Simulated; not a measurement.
YN:

```
CELL_PARAMETERS angstrom
0.00000 2.64799 2.64799
2.64799 0.00000 2.64799
2.64799 2.64799 0.00000
ATOMIC_POSITIONS crystal
Y 0.00000 0.00000 0.00000
N 0.25000 0.25000 0.25000
```

The cell comes from a database or a generator and needn't be the stable form of this composition.

Base run:

```yaml
Program: an electronic-structure code
Functional: PBE0
Potentials_or_basis: built-in PAW
Cutoff: "420 eV (not typed: the program's choice for these potentials)"
k_mesh: 6 × 6 × 6
Occupations: fermi-dirac, width 0.05 eV
Spin: no spin polarisation
```

Its results: band gap on the k mesh 3.70 eV, indirect (least direct gap 3.99 eV); pressure -2.7 GPa.

Problem. The run is repeated on the same cell with these changes: functional from PBE0 to HSE06. What comes out?

Solution. Band gap on the k mesh 3.02 eV, indirect (least direct gap 3.27 eV); pressure -2.8 GPa.

Caveats: the PAW data sets come from PBE, with cores solved anew for the run's functional, which leaves a small shift of forces and pressure; the thresholds are loose for stress.

Wall time of the runs with 2 atoms in the input: HSE06 band structure, 37 s on one NVIDIA H100 GPU, with 2 threads of AMD EPYC 7R13 (Zen 3); PBE0 band structure, 2.3 min on 2 threads of Arm Neoverse V1. This isn't a like-for-like benchmark. The hosts were shared, and the program was a development build.
